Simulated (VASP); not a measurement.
# GaS in VASP: a series of runs

The runs below take GaS through relaxation of the atoms, single point, with PBE+D3(BJ), PBE.

All numbers are computed with VASP 6.6.1; they aren't measurements. Logs are shortened: lines on timing, memory, paths and dates and some standing lists are left out, and cuts for length are marked.

### 1 The slab as given

The cell holds a slab with vacuum, 8 atoms: a = 3.585 Å, b = 3.585 Å, c = 30.400 Å, α = 90.00°, β = 90.00°, γ = 120.00°.

### 2 Relaxation of the atoms, PBE+D3(BJ)

INCAR reads:

```
SYSTEM = GaS
ALGO = Normal
DIPOL = 0.5 0.5 0.500
EDIFF = 1E-7
EDIFFG = -0.003
ENCUT = 520
GGA = PE
IBRION = 2
IDIPOL = 3
ISIF = 2
ISMEAR = 0
IVDW = 12
LASPH = .TRUE.
LCHARG = .FALSE.
LDIPOL = .TRUE.
LREAL = .FALSE.
LWAVE = .FALSE.
NELM = 100
NSW = 100
PREC = Accurate
SIGMA = 0.05
```

KPOINTS reads:

```
k-points
0
G
  12 12 1
  0 0 0
```

POSCAR reads:

```
GaS
1.0
    3.5850000000      0.0000000000      0.0000000000
   -1.7925000000      3.1047010700      0.0000000000
    0.0000000000      0.0000000000     30.3999999760
Ga S
4 4
Direct
    0.3333333330      0.6666666670      0.3317434209
    0.3333333330      0.6666666670      0.4133223682
    0.6666666670      0.3333333330      0.5866776318
    0.6666666670      0.3333333330      0.6682565791
    0.6666666670      0.3333333330      0.2960526318
    0.6666666670      0.3333333330      0.4490131574
    0.3333333330      0.6666666670      0.5509868426
    0.3333333330      0.6666666670      0.7039473682
```

Potentials or basis: VASP PAW PBE potentials, release 64 (Ga_d, S).

Run with:

```
$ cat potpaw_PBE.64/Ga_d/POTCAR potpaw_PBE.64/S/POTCAR > POTCAR
$ mpirun -np 1 vasp_std > vasp.out
```

OUTCAR:

```text
SYSTEM = GaS
   EDIFF = 1E-7
   EDIFFG = -0.003
   ENCUT = 520
   GGA = PE
   IBRION = 2
   ISIF = 2
   ISMEAR = 0
   IVDW = 12
   LASPH = .TRUE.
   LREAL = .FALSE.
   NELM = 100
   NSW = 100
   PREC = Accurate
 IVDW          = 12

 ion  position               nearest neighbor table
   1  0.333  0.667  0.332-   5 2.34   5 2.34   5 2.34   2 2.48
   2  0.333  0.667  0.413-   6 2.34   6 2.34   6 2.34   1 2.48
   3  0.667  0.333  0.587-   7 2.34   7 2.34   7 2.34   4 2.48
   4  0.667  0.333  0.668-   8 2.34   8 2.34   8 2.34   3 2.48
   5  0.667  0.333  0.296-   1 2.34   1 2.34   1 2.34
   6  0.667  0.333  0.449-   2 2.34   2 2.34   2 2.34
   7  0.333  0.667  0.551-   3 2.34   3 2.34   3 2.34
   8  0.333  0.667  0.704-   4 2.34   4 2.34   4 2.34

  LATTYP: Found a hexagonal cell.
 ALAT       =     3.5850000000
 C/A-ratio  =     8.4797768413

  Lattice vectors:

 A1 = (   3.5850000000,   0.0000000000,   0.0000000000)
 A2 = (  -1.7925000000,   3.1047010700,   0.0000000000)
 A3 = (   0.0000000000,   0.0000000000,  30.3999999760)

Analysis of symmetry for initial positions (statically):
=====================================================================
 Subroutine PRICEL returns:
 Original cell was already a primitive cell.

 Routine SETGRP: Setting up the symmetry group for a
 hexagonal supercell.

 Subroutine GETGRP returns: Found 12 space group operations
 (whereof 12 operations were pure point group operations)
 out of a pool of 24 trial point group operations.

The static configuration has the point symmetry D_3d.

Analysis of symmetry for dynamics (positions and initial velocities):
=====================================================================
 Subroutine PRICEL returns:
 Original cell was already a primitive cell.

 Routine SETGRP: Setting up the symmetry group for a
 hexagonal supercell.

 Subroutine GETGRP returns: Found 12 space group operations
 (whereof 12 operations were pure point group operations)
 out of a pool of 24 trial point group operations.

The dynamic configuration has the point symmetry D_3d.

 Subroutine INISYM returns: Found 12 space group operations
 (whereof 12 operations are pure point group operations),
 and found     1 'primitive' translations

----------------------------------------------------------------------------------------

                                     Primitive cell

  volume of cell :     338.3627

  direct lattice vectors                    reciprocal lattice vectors
     3.585000000  0.000000000  0.000000000     0.278940028  0.161046100  0.000000000
    -1.792500000  3.104701070  0.000000000     0.000000000  0.322092201  0.000000000
     0.000000000  0.000000000 30.399999976     0.000000000  0.000000000  0.032894737

  length of vectors
     3.585000000  3.584999998 30.399999976     0.322092200  0.322092201  0.032894737

  position of ions in fractional coordinates (direct lattice)
     0.333333333  0.666666667  0.331743421
     0.333333333  0.666666667  0.413322368
     0.666666667  0.333333333  0.586677632
     0.666666667  0.333333333  0.668256579
     0.666666667  0.333333333  0.296052632
     0.666666667  0.333333333  0.449013157
     0.333333333  0.666666667  0.550986843
     0.333333333  0.666666667  0.703947368

  ion indices of the primitive-cell ions
   primitive index   ion index
                 1           1
                 2           2
                 3           3
                 4           4
                 5           5
                 6           6
                 7           7
                 8           8

----------------------------------------------------------------------------------------

 KPOINTS: k-points

Automatic generation of k-mesh.
 Grid dimensions read from file:
 generate k-points for:   12   12    1

 Generating k-lattice:

  Cartesian coordinates                     Fractional coordinates (reciprocal lattice)
     0.023245002  0.013420508  0.000000000     0.083333333  0.000000000  0.000000000
     0.000000000  0.026841017  0.000000000     0.000000000  0.083333333  0.000000000
     0.000000000  0.000000000  0.032894737     0.000000000  0.000000000  1.000000000

  Length of vectors
     0.026841017  0.026841017  0.032894737

  Shift w.r.t. Gamma in fractional coordinates (k-lattice)
     0.000000000  0.000000000  0.000000000

 Subroutine IBZKPT returns following result:
 ===========================================

 Found     19 irreducible k-points:

 Following reciprocal coordinates:
            Coordinates               Weight
  0.000000  0.000000  0.000000      1.000000
  0.083333  0.000000  0.000000      6.000000
  0.166667  0.000000  0.000000      6.000000
  0.250000 -0.000000  0.000000      6.000000
  0.333333 -0.000000  0.000000      6.000000
  0.416667 -0.000000  0.000000      6.000000
[... 11 lines left out ...]
  0.333333  0.250000  0.000000     12.000000
  0.333333  0.333333  0.000000      2.000000
   k-points           NKPTS =     19   k-points in BZ     NKDIM =     19   number of bands    NBANDS=     45
   number of dos      NEDOS =    301   number of ions     NIONS =      8
   total plane-waves  NPLWV = 188160
   dimension x,y,z NGX =    28 NGY =   28 NGZ =  240
   dimension x,y,z NGXF=    56 NGYF=   56 NGZF=  480
   ions per type =               4   4
   NGX,Y,Z   is equivalent  to a cutoff of  12.98, 12.98, 13.12 a.u.
   NGXF,Y,Z  is equivalent  to a cutoff of  25.97, 25.97, 26.25 a.u.
 SYSTEM =  GaS
   PREC   = accura    normal or accurate (medium, high low for compatibility)
   ISTART =      0    job   : 0-new  1-cont  2-samecut
   ICHARG =      2    charge: 1-file 2-atom 10-const
   ISPIN  =      1    spin polarized calculation?
   LNONCOLLINEAR =      F non collinear calculations
   LSORBIT =      F    spin-orbit coupling
   LASPH  =      T    aspherical Exc in radial PAW
   ENCUT  =  520.0 eV  38.22 Ry    6.18 a.u.   6.67  6.67 56.52*2*pi/ulx,y,z
   NELM   =    100;   NELMIN=  2; NELMDL= -5     # of ELM steps
   EDIFF  = 0.1E-06   stopping-criterion for ELM
   LREAL  =      F    real-space projection
   EDIFFG = -.3E-02   stopping-criterion for IOM
   NSW    =    100    number of steps for IOM
   IBRION =      2    ionic relax: 0-MD 1-quasi-New 2-CG
   NFREE  =      1    steps in history (QN), initial steepest desc. (CG)
   ISIF   =      2    stress and relaxation
   ISYM   =      2    0-nonsym 1-usesym 2-fastsym
   POTIM  = 0.5000    time-step for ionic-motion
   TEBEG  =    0.0;   TEEND  =   0.0 temperature during run
   PSTRESS=    0.0 pullay stress
   NELECT =      76.0000    total number of electrons
   NUPDOWN=      -1.0000    fix difference up-down
   EMIN   =  10.00;   EMAX   =-10.00  energy-range for DOS
   EFERMI =   0.00;   METHOD = LEGACY
   ISMEAR =     0;   SIGMA  =   0.05  broadening in eV -4-tet -1-fermi 0-gaus
   EFERMI_NEDOS =   21; number of points for ismear=-14 and -15
   IALGO  =     38    algorithm
   IMIX   =      4    mixing-type and parameters
     AMIX     =   0.40;   BMIX     =  1.00
     AMIX_MAG =   1.60;   BMIX_MAG =  1.00
  volume/ion in A,a.u.               =      42.30       285.42
  Fermi-wavevector in a.u.,A,eV,Ry     =   0.995142  1.880546 13.473961  0.990308
  Thomas-Fermi vector in A             =   2.127142
   LORBIT       =      0    0 simple, 1 ext, 2 COOP (PROOUT), +10 PAW based schemes
   GGA     = PE    functional components
   LHFCALC =     F    Hartree Fock is set to
   AEXX    =    0.0000 exact exchange contribution
   IVDW    =    12    specifies the selected vdW correction
   LEPSILON=     F    determine dielectric tensor
   LRPA    =     F    only Hartree local field effects (RPA)
 conjugate gradient relaxation of ions
 non-spin polarized calculation
 Gauss-broadening in eV      SIGMA  =   0.05
  energy-cutoff  :      520.00
  volume of cell :      338.36
 maximum number of plane-waves:      9209
 NGX is ok and might be reduce to    28
   NGX = 13   NGY = 13   NGZ =113

--------------------------------------- Ionic step        1  -------------------------------------------

 number of electron      76.0000003 magnetization

 Free energy of the ion-electron system (eV)
  ---------------------------------------------------
  ext. energy  EPLUGINS =         0.00000000
  ---------------------------------------------------
  free energy    TOTEN  =       -33.25276683 eV

  energy without entropy =      -33.25276683  energy(sigma->0) =      -33.25276683

------------------------ aborting loop because EDIFF is reached ----------------------------------------

 Edisp (eV)   -1.92612

 E8    (eV) :    -0.8233
[... 123 lines left out ...]
  FREE ENERGIE OF THE ION-ELECTRON SYSTEM (eV)
  ---------------------------------------------------
  free  energy   TOTEN  =       -35.1853910623 eV

  energy  without entropy=      -35.1853910623  energy(sigma->0) =      -35.18539106

[... ionic steps 4 to 9 ...]

--------------------------------------- Ionic step       10  -------------------------------------------

 number of electron      76.0000006 magnetization

------------------------ aborting loop because EDIFF is reached ----------------------------------------
[... 41 lines left out ...]
--------------------------------------- Ionic step       11  -------------------------------------------

 number of electron      76.0000007 magnetization

 dipolmoment           0.000000      0.000000      0.000000 electrons x Angstroem

------------------------ aborting loop because EDIFF is reached ----------------------------------------

 Edisp (eV)   -1.92874

 E8    (eV) :    -0.8247
[... 37 lines left out ...]
--------------------------------------- Ionic step       12  -------------------------------------------

 number of electron      76.0000006 magnetization

 dipolmoment           0.000000      0.000000     -0.000000 electrons x Angstroem

 Free energy of the ion-electron system (eV)
  ---------------------------------------------------
  ext. energy  EPLUGINS =         0.00000000
  ---------------------------------------------------
  free energy    TOTEN  =       -33.25763973 eV

  energy without entropy =      -33.25763973  energy(sigma->0) =      -33.25763973

 E-fermi :  -0.8645     XC(G=0):  -5.1505

 val. band max:       -1.1179366934   @ k =   0.0833   0.0000   0.0000
 cond. band min:       0.9979516141   @ k =   0.5000  -0.0000   0.0000
 fundamental gap:      2.1158883075
 Fermi energy:        -0.8645231809

 k-point     1 :       0.0000    0.0000    0.0000
  band No.  band energies     occupation
      1     -15.6664      2.00000
      2     -15.6647      2.00000
      3     -15.5392      2.00000
      4     -15.5392      2.00000
      5     -15.5391      2.00000
      6     -15.5391      2.00000
[... 901 lines left out ...]
     44       3.5961      0.00000
     45       4.0595      0.00000

------------------------ aborting loop because EDIFF is reached ----------------------------------------

 vacuum level on the upper side and lower side of the slab       (xc-potential included)        -0.040        -0.040

 Edisp (eV)   -1.92873

 E8    (eV) :    -0.8247

  FORCE on cell =-STRESS in cart. coord.  units (eV):
  Direction    XX          YY          ZZ          XY          YZ          ZX
  --------------------------------------------------------------------------------------
  -------------------------------------------------------------------------------------
  Total       0.15223     0.15223    -0.05529     0.00000     0.00000    -0.00000
  in kB       0.72083     0.72083    -0.26182     0.00000     0.00000    -0.00000
  external pressure =        0.39 kB  Pullay stress =        0.00 kB
[... 23 lines left out ...]
  FREE ENERGIE OF THE ION-ELECTRON SYSTEM (eV)
  ---------------------------------------------------
  free  energy   TOTEN  =       -35.1863699499 eV

  energy  without entropy=      -35.1863699499  energy(sigma->0) =      -35.18636995

 reached required accuracy - stopping structural energy minimisation

 vacuum level on the upper side and lower side of the slab         4.801         4.801
```

Run time: 27 min. Hardware: 1 thread of Intel Xeon 6975P-C (Granite Rapids), shared host; peak memory 0.62 GiB.

What came out:

```yaml
Free_energy: -35.1864 eV
Energy_gained_by_relaxing: 0.9 meV/atom
Ionic_steps: 12
Band_gap_on_the_k_mesh: 2.12 eV, indirect (least direct gap 2.26 eV)
Dispersion_energy_per_atom: -0.241 eV
```

The path:
```csv
step,energy change (eV),largest force (eV/Å),pressure (GPa)
1,0.0000,0.2842,0.03
2,-0.0063,0.0712,-0.09
3,-0.0065,0.0542,-0.08
4,-0.0065,0.0563,-0.08
5,-0.0069,0.0396,-0.05
6,-0.0073,0.0280,-0.01
7,-0.0072,0.0373,0.08
8,-0.0074,0.0199,0.03
9,-0.0075,0.0106,0.04
10,-0.0075,0.0044,0.04
11,-0.0075,0.0037,0.04
12,-0.0075,0.0014,0.04
```

Final structure:
```
CELL_PARAMETERS angstrom
3.58500 0.00000 0.00000
-1.79250 3.10470 0.00000
0.00000 0.00000 30.40000
ATOMIC_POSITIONS crystal
Ga 0.33333 0.66667 0.33226
Ga 0.33333 0.66667 0.41284
Ga 0.66667 0.33333 0.58716
Ga 0.66667 0.33333 0.66774
S 0.66667 0.33333 0.29620
S 0.66667 0.33333 0.44877
S 0.33333 0.66667 0.55123
S 0.33333 0.66667 0.70380
```

Levels at points of the mesh, in eV from the valence-band top:
```tsv
k point	band 36	band 37	band 38	band 39	band 40	band 41
(0.00, 0.00, 0.00)	-0.99	-0.72	-0.03	2.24	2.61	3.34
(0.50, 0.00, 0.00)	-2.05	-1.65	-1.39	2.12	2.27	2.41
```

PBE gaps usually lie below the measured ones, often by a third to a half.

### 3 Single point, PBE

INCAR reads:

```
SYSTEM = GaS
ALGO = Normal
DIPOL = 0.5 0.5 0.500
EDIFF = 1E-7
ENCUT = 520
GGA = PE
IDIPOL = 3
ISIF = 2
ISMEAR = 0
LASPH = .TRUE.
LCHARG = .FALSE.
LDIPOL = .TRUE.
LREAL = .FALSE.
LVACPOTAV = .TRUE.
LVHAR = .TRUE.
LWAVE = .FALSE.
NBANDS = 48
NELM = 100
PREC = Accurate
SIGMA = 0.05
```

KPOINTS reads:

```
k-points
0
G
  18 18 1
  0 0 0
```

POSCAR reads:

```
GaS                                     
1.0
    3.5850000000      0.0000000000      0.0000000000
   -1.7925000000      3.1047010700      0.0000000000
    0.0000000000      0.0000000000     30.3999999760
  Ga              S             
     4     4
Direct
     0.3333333329999988    0.6666666670000012    0.3322586865770463
     0.3333333329999988    0.6666666670000012    0.4128400827715213
     0.6666666670000012    0.3333333329999988    0.5871599172284787
     0.6666666670000012    0.3333333329999988    0.6677413134229536
     0.6666666670000012    0.3333333329999988    0.2961994001899635
     0.6666666670000012    0.3333333329999988    0.4487738971573535
     0.3333333329999988    0.6666666670000012    0.5512261028426465
     0.3333333329999988    0.6666666670000012    0.7038005998100362
```

Potentials or basis: VASP PAW PBE potentials, release 64 (Ga_d, S).

Run with:

```
$ cat potpaw_PBE.64/Ga_d/POTCAR potpaw_PBE.64/S/POTCAR > POTCAR
$ mpirun -np 1 vasp_std > vasp.out
```

Wall time 12 min (1 thread of Intel Xeon 6975P-C (Granite Rapids), shared host); peak memory 0.71 GiB.

It converged, with:

| Quantity | Value |
| --- | --- |
| Free energy | -33.2577 eV |
| Largest force | 0.082 eV/Å |
| Band gap on the k mesh | 2.12 eV, indirect (least direct gap 2.26 eV) |
| Ionisation potential of the upper face | 5.95 eV |

Forces on the atoms (eV/Å):
```
Ga   0.000  0.000 -0.063
Ga   0.000  0.000  0.001
Ga   0.000  0.000 -0.001
Ga   0.000  0.000  0.063
S    0.000  0.000 -0.082
S    0.000  0.000 -0.012
S    0.000  0.000  0.012
S    0.000  0.000  0.082
```

Levels at points of the mesh, in eV from the valence-band top:
```
           k point  band 35  band 36  band 37  band 38  band 39  band 40  band 41  band 42
(0.00, 0.00, 0.00)    -0.99    -0.99    -0.72    -0.03     2.23     2.61     3.34     3.44
(0.50, 0.00, 0.00)    -2.16    -2.05    -1.65    -1.39     2.12     2.27     2.41     2.66
```

A hybrid or GW would open this gap; PBE tends to underestimate it.

### 4 Single point, PBE, spin-orbit coupling, no magnetisation

Changes to INCAR since step 3:

```diff
@@ -6,2 +6,3 @@
 GGA = PE
+GGA_COMPAT = .FALSE.
 IDIPOL = 3
@@ -12,3 +13,5 @@
 LDIPOL = .TRUE.
+LORBIT = 11
 LREAL = .FALSE.
+LSORBIT = .TRUE.
 LVACPOTAV = .TRUE.
@@ -16,3 +19,4 @@
 LWAVE = .FALSE.
-NBANDS = 48
+MAGMOM = 0 0 0 0 0 0 0 0 0 0 0 0 0 0 0 0 0 0 0 0 0 0 0 0
+NBANDS = 94
 NELM = 100
```

KPOINTS reads:

```
k-points
0
G
  12 12 1
  0 0 0
```

POSCAR is that of step 3.

Run with:

```
$ cat potpaw_PBE.64/Ga_d/POTCAR potpaw_PBE.64/S/POTCAR > POTCAR
$ mpirun -np 1 vasp_ncl > vasp.out
```

It took 34 min on 1 thread of Intel Xeon 6975P-C (Granite Rapids), shared host; peak memory 1.6 GiB.

It converged, with:

| Item | Value |
| --- | --- |
| Free energy | -33.2834 eV |
| Largest force | 0.081 eV/Å |
| Valence electrons inside the program's atomic spheres | Ga 11.65, 11.66; S 3.72, 3.73 |
| Work function of the upper face | 5.74 eV |
| Work function of the lower face | 5.74 eV |

Forces on the atoms (eV/Å):
```
Ga   0.000  0.000 -0.062
Ga   0.000  0.000  0.000
Ga   0.000  0.000  0.000
Ga   0.000  0.000  0.062
S    0.000  0.000 -0.081
S    0.000  0.000 -0.013
S    0.000  0.000  0.013
S    0.000  0.000  0.081
```

### 5 The runs side by side

| task | level | spin | cell | k mesh | gap on the mesh (eV) | largest force (eV/Å) |
| --- | --- | --- | --- | --- | --- | --- |
| relaxation of the atoms | PBE+D3(BJ) | off | atoms relaxed | 12 × 12 × 1 | 2.12 | - |
| single point | PBE | off | as given | 18 × 18 × 1 | 2.12 | 0.08 |
| single point | PBE | SOC, no magnetisation | as given | 12 × 12 × 1 | - | 0.08 |

Alike in all rows: potentials or basis VASP PAW PBE potentials, release 64 (Ga_d, S); cutoff (eV) 520; smearing gaussian 0.05 eV.

Total energies depend on the potentials used, so only differences within one code and one set of settings carry meaning.
